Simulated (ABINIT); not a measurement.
# BiS in ABINIT: reference runs, part 3 of 3

ABINIT 10.8.3 (patched build). The steps go on from the part before.

### Step 4. Single point, PBE (atoms moved at random, drawn with an rms of 0.05 Å)

The input, run.abi:

```
# Pseudopotentials
pp_dirpath "./"
pseudos "Bi.GGA_PBE-JTH.xml, S.GGA_PBE-JTH.xml"

# Structure
acell 7.5521300918 7.5521300918 20.882163401
rprim
     0.7124154777    -0.7017579263     0.0000000000
     0.7124154777     0.7017579263     0.0000000000
    -0.1500662650     0.0000000000     0.9886759409
ntypat 2
znucl 83 16
natom 4
typat 1 1 2 2
xred
     0.8123790000     0.8161000000     0.6593690000
     0.1873150000     0.1952320000     0.3451070000
     0.2740330000     0.2672150000     0.6188990000
     0.7359920000     0.7370280000     0.3825880000
chkprim 0
chksymtnons 0
tolsym 1.0e-6

# Plane-wave basis
ecut 22.0
pawecutdg 44.0
pawxcdev 0

# k points
kptopt 1
ngkpt 7 7 3
nshiftk 1
shiftk 0.0 0.0 0.0

# Exchange and correlation
ixc 11

# Bands and occupations
nband 26
occopt 3
tsmear 0.05 eV

# SCF cycle
nstep 100
tolvrs 1.0e-9

# Output
iomode 3
prtwf 0
prtden 0
prteig 0
prtebands 0
enunit 2
```

Potentials or basis: JTH PAW PBE v2.0.

The run is started by

```console
$ abinit run.abi > log 2>&1
```

run.abo:

```text
.Version 10.8.3 of ABINIT
 Symmetries : space group P1 (#  1); Bravais aP (primitive triclinic)
================================================================================
 Values of the parameters that define the memory need of the present run
     intxc =       0    ionmov =       0      iscf =      17    lmnmax =      18
     lnmax =       6     mgfft =      90  mpssoang =       3    mqgrid =    6165
     natom =       4  nloc_mem =       2    nspden =       1   nspinor =       1
    nsppol =       1      nsym =       1    n1xccc =       1    ntypat =       2
    occopt =       3   xclevel =       2
       mpw =        5844          nfft =       92160          nkpt =          74
 PAW method is used; the additional fine FFT grid is defined by:
   mgfftf=       128    nfftf =    294912
================================================================================
================================================================================

--------------------------------------------------------------------------------
------------- Echo of variables that govern the present computation ------------
--------------------------------------------------------------------------------
 -outvars: echo values of preprocessed input variables --------
            acell      7.5521300918E+00  7.5521300918E+00  2.0882163401E+01 Bohr
              amu      2.08980370E+02  3.20660000E+01
          chkprim           0
      chksymtnons           0
             ecut      2.20000000E+01 Hartree
           enunit           2
                       outvar_i_n : Printing only first  50 k-points.
              ixc          11
                       outvar_i_n : Printing only first  50 k-points.
         kptrlatt        7    0    0      0    7    0      0    0    3
          kptrlen      5.28649106E+01
            natom           4
            nband          26
            ngfft          32      32      90
          ngfftdg          48      48     128
             nkpt          74
            nstep         100
             nsym           1
           ntypat           2
                       prtocc : prtvol=0, do not print more k-points.
           occopt           3
        pawecutdg      4.40000000E+01 Hartree
         pawxcdev           0
           prtden           0
        prtebands           0
           prteig           0
            prtwf           0
            rprim      7.1241547770E-01 -7.0175792630E-01  0.0000000000E+00
                       7.1241547770E-01  7.0175792630E-01  0.0000000000E+00
                      -1.5006626500E-01  0.0000000000E+00  9.8867594090E-01
          spgroup           1
           tolsym      1.00000000E-06
           tolvrs      1.00000000E-09
           tsmear      1.83746611E-03 Hartree
            typat      1  1  2  2
           useylm           1
                       outvars : Printing only first  50 k-points.
           xangst      3.5430325450E+00  1.0435604029E-02  7.2037579750E+00
                       5.1686617185E-01  2.2203353158E-02  3.7703733470E+00
                       5.1467934413E-01 -1.9121190076E-02  6.7616139172E+00
                       3.5594063167E+00  2.9054785742E-03  4.1798618924E+00
            xcart      6.6953611652E+00  1.9720433574E-02  1.3613129650E+01
                       9.7673550853E-01  4.1958256545E-02  7.1249730183E+00
                       9.7260300307E-01 -3.6133812445E-02  1.2777598473E+01
                       6.7263031093E+00  5.4905587699E-03  7.8987942207E+00
             xred      8.1237900000E-01  8.1610000000E-01  6.5936900000E-01
                       1.8731500000E-01  1.9523200000E-01  3.4510700000E-01
[... 152 lines left out ...]
    4      -0.002069254881     -0.005413652615     -0.041992201375

 cartesian coordinates (angstrom) at end:
    1      3.54303254499078     0.01043560402939     7.20375797497103
    2      0.51686617184577     0.02220335315794     3.77037334704593
    3      0.51467934413345    -0.01912119007589     6.76161391717171
    4      3.55940631667316     0.00290547857416     4.17986189239745

 cartesian forces (hartree/bohr) at end:
    1      0.00066913136412    -0.00025620459108     0.00174684152991
    2     -0.00017369779554    -0.00059431293622    -0.00207878178004
    3     -0.00114699663823     0.00046996159102    -0.00178377595817
    4      0.00065156306964     0.00038055593628     0.00211571620831
 frms,max,avg= 1.2258833E-03 2.1157162E-03   4.384E-05 -6.503E-05  2.378E-05 h/b

 cartesian forces (eV/Angstrom) at end:
    1      0.03440811817969    -0.01317456977919     0.08982620308226
    2     -0.00893189976868    -0.03056079992897    -0.10689525703429
    3     -0.05898093856609     0.02416639666101    -0.09172544774597
    4      0.03350472015508     0.01956897304715     0.10879450169800
 frms,max,avg= 6.3037456E-02 1.0879450E-01   2.254E-03 -3.344E-03  1.223E-03 e/A
 length scales=  7.552130091800  7.552130091800 20.882163401000 bohr
              =  3.996415135644  3.996415135644 11.050364978665 angstroms
 Fermi (or HOMO) energy (hartree) =   0.10600   Average Vxc (hartree)=  -0.24346
 Eigenvalues (hartree) for nkpt=  74  k points:
 kpt#   1, nband= 26, wtk=  0.00680, kpt=  0.0000  0.0000  0.0000 (reduced coord)
  -0.76866   -0.76741   -0.76730   -0.76600   -0.76351   -0.76342   -0.76288   -0.76189
  -0.76186   -0.76123   -0.45469   -0.41998   -0.25703   -0.22285   -0.08816   -0.06525
  -0.06211   -0.03901   -0.03606    0.02533    0.06962    0.15201    0.18994    0.22030
   0.22696    0.23437
      occupation numbers for kpt#   1
   2.00000    2.00000    2.00000    2.00000    2.00000    2.00000    2.00000    2.00000
   2.00000    2.00000    2.00000    2.00000    2.00000    2.00000    2.00000    2.00000
   2.00000    2.00000    2.00000    2.00000    2.00000    0.00000    0.00000    0.00000
   0.00000    0.00000
 prteigrs : prtvol=0 or 1, do not print more k-points.

 Fermi (or HOMO) energy (eV) =   2.88432   Average Vxc (eV)=  -6.62493
 Eigenvalues (   eV  ) for nkpt=  74  k points:
 kpt#   1, nband= 26, wtk=  0.00680, kpt=  0.0000  0.0000  0.0000 (reduced coord)
 -20.91643  -20.88223  -20.87923  -20.84405  -20.77606  -20.77361  -20.75890  -20.73205
 -20.73124  -20.71406  -12.37286  -11.42813   -6.99404   -6.06414   -2.39882   -1.77544
  -1.69019   -1.06149   -0.98112    0.68919    1.89448    4.13648    5.16866    5.99475
   6.17579    6.37763
 prteigrs : prtvol=0 or 1, do not print more k-points.

--- !EnergyTerms
iteration_state     : {dtset: 1, }
comment             : Components of total free energy in Hartree
kinetic             :  1.81388192014574E+01
hartree             :  1.09433558412402E+02
xc                  : -1.23717546578932E+01
Ewald energy        : -4.69072422190357E+01
psp_core            :  2.22588422220984E+00
local_psp           : -2.79497811002254E+02
PAW spherical_terms :  4.40217065306314E+01
internal            : -1.64956839512482E+02
'-kT*entropy'       : -6.17131956867402E-04
total_energy        : -1.64957456644439E+02
total_energy_eV     : -4.48872106690650E+03
...

--- !EnergyTermsDC
iteration_state     : {dtset: 1, }
comment             : '"Double-counting" decomposition of free energy'
band_energy         : -1.83998031994877E+01
Ewald energy        : -4.69072422190357E+01
psp_core            :  2.22588422220984E+00
xc_dc               : -1.08637332448111E+02
PAW spherical_terms :  6.76165113978391E+00
internal            : -1.64956842504641E+02
'-kT*entropy'       : -6.17131956867402E-04
total_energy_dc     : -1.64957459636597E+02
total_energy_dc_eV  : -4.48872114832727E+03
...

--- !EnergyTermsWithPAWCore
iteration_state     : {dtset: 1, }
comment             : 'Components of total free energy, including PAW core contributions'
Total energy        : -4.38602186165438E+04
Total energy DC     : -4.38602186195359E+04
Total energy (eV)   : -1.19349734960794E+06
Total energy DC (eV): -1.19349734968936E+06
...

 Cartesian components of stress tensor (hartree/bohr^3)
  sigma(1 1)=  3.67694644E-06  sigma(3 2)= -1.47039591E-06
  sigma(2 2)= -1.43159046E-05  sigma(3 1)=  1.02711847E-06
  sigma(3 3)= -1.82152841E-06  sigma(2 1)= -8.72520003E-07

-Cartesian components of stress tensor (GPa)         [Pressure=  1.2220E-01 GPa]
- sigma(1 1)=  1.08179499E-01  sigma(3 2)= -4.32605413E-02
- sigma(2 2)= -4.21188455E-01  sigma(3 1)=  3.02188686E-02
- sigma(3 3)= -5.35912161E-02  sigma(2 1)= -2.56704247E-02

== END DATASET(S) ==============================================================
================================================================================

 -outvars: echo values of variables after computation  --------
            acell      7.5521300918E+00  7.5521300918E+00  2.0882163401E+01 Bohr
           etotal     -1.6495745964E+02
            fcart      6.6913136412E-04 -2.5620459108E-04  1.7468415299E-03
                      -1.7369779554E-04 -5.9431293622E-04 -2.0787817800E-03
                      -1.1469966382E-03  4.6996159102E-04 -1.7837759582E-03
                       6.5156306964E-04  3.8055593628E-04  2.1157162083E-03
            rprim      7.1241547770E-01 -7.0175792630E-01  0.0000000000E+00
                       7.1241547770E-01  7.0175792630E-01  0.0000000000E+00
                      -1.5006626500E-01  0.0000000000E+00  9.8867594090E-01
           strten      3.6769464408E-06 -1.4315904617E-05 -1.8215284106E-06
                      -1.4703959128E-06  1.0271184658E-06 -8.7252000269E-07
           xangst      3.5430325450E+00  1.0435604029E-02  7.2037579750E+00
                       5.1686617185E-01  2.2203353158E-02  3.7703733470E+00
                       5.1467934413E-01 -1.9121190076E-02  6.7616139172E+00
                       3.5594063167E+00  2.9054785742E-03  4.1798618924E+00
             xred      8.1237900000E-01  8.1610000000E-01  6.5936900000E-01
                       1.8731500000E-01  1.9523200000E-01  3.4510700000E-01
                       2.7403300000E-01  2.6721500000E-01  6.1889900000E-01
                       7.3599200000E-01  7.3702800000E-01  3.8258800000E-01
 Calculation completed.
```

It took 10 min on 1 thread of Arm Neoverse V1, shared host; peak memory 0.46 GiB.

What came out:

```yaml
Free_energy: -4488.7211 eV
Largest_force: 0.116 eV/Å
Band_gap_on_the_k_mesh: none (metal or under the smearing width)
Valence_electrons_inside_the_program's_atomic_spheres: Bi 12.07; S 3.51, 3.52
```

Forces on the atoms (eV/Å):
```
Bi   0.034 -0.013  0.090
Bi  -0.009 -0.031 -0.107
S   -0.059  0.024 -0.092
S    0.034  0.020  0.109
```

Caveat: spin-orbit coupling is left out, which moves the levels of the heavy elements.
